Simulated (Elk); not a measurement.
# Doping LaS through the nuclear charge of S

The nuclei carry fractional charges, and the cell as many electrons: an alchemical model of alloying.

The cell is held:

```
cell (Å)
  0.0000 2.9270 2.9270
  2.9270 0.0000 2.9270
  2.9270 2.9270 0.0000
atom  nuclear charge  fractional position
  1  57.00  0.0000 0.0000 0.0000
  2  16.00  0.5000 0.5000 0.5000
```

The cell is entry 1539531 of the Crystallography Open Database, unrelaxed.

All numbers are PBEsol results (scalar-relativistic) from Elk 11.2.3 (with local patches), with a Γ-centred 9×9×9 k mesh, Fermi–Dirac smearing of 0.054 eV, R·Kmax = 7.5, lmax = 8, sphere radii La 2.94, S 2.31 bohr, no spin polarisation. Methods: all-electron APW+lo with Dirac cores.

Spin–orbit coupling is left out of the bands (the Dirac cores keep it), which matters for the heavy atoms. Elk's basis wasn't converged run by run.

Atom 2 changes charge, and the electrons follow. A fractional atom takes the basis of the next heavier element. The La 4d5/2 level counts as depth below the Fermi level (valence top where gapped). N(EF) comes from the interpolated density of states, gaps from the mesh and a band path.

| charges | gap (eV) | N(EF), interpolated DOS (states/eV/atom) | sphere electrons − Z, atom 2 | interstitial electrons | La 4d5/2 (eV) |
| --- | --- | --- | --- | --- | --- |
| 15.50 (P–S) | 0.00 | 0.40 | -1.176 | 3.226 | 95.54 |
| 15.80 (P–S) | 0.00 | 0.53 | -1.123 | 3.179 | ? |
| 16.00 (S) | 0.00 | ? | -1.090 | 3.145 | 95.89 |
| 16.40 (S–Cl) | 0.00 | 0.65 | -1.032 | 3.074 | 96.05 |
| host + 0.40 e on a uniform background | 0.00 | 0.65 | -1.038 | 3.338 | 95.91 |

(1) Fill in "N(EF), interpolated DOS (states/eV/atom)" for the row "16.00 (S)".

(2) Give the missing entry: row "15.80 (P–S)", column "La 4d5/2 (eV)".

(3) One more run of the series gave gap (eV) = 0.00, N(EF), interpolated DOS (states/eV/atom) = 0.69, sphere electrons − Z, atom 2 = -1.067, interstitial electrons = 3.118, La 4d5/2 (eV) = 95.98. Which charges did it have?

(4) Test the rigid-band picture on the row 15.80 (P–S).

## Answers

(1) 0.66.

(2) 95.71.

(3) 16.15 (S–Cl). Neighbours weren't tried against these numbers.

(4) It removes 0.20 electrons a cell. With a mean N(EF) of 1.19 states/eV a cell, rigid bands would move the Fermi level by -0.17 eV. The La 4d5/2 level deepens by -0.18 eV. The two needn't agree, since the added charge also shifts the potential at the watched atom.

Timing: 6 timed runs behind this (inputs of 2 atoms) took 15 s of wall time each, on one thread of Arm Neoverse V2. Launch command: `OMP_NUM_THREADS=1 elk`. The machines were shared, so the times are rough.
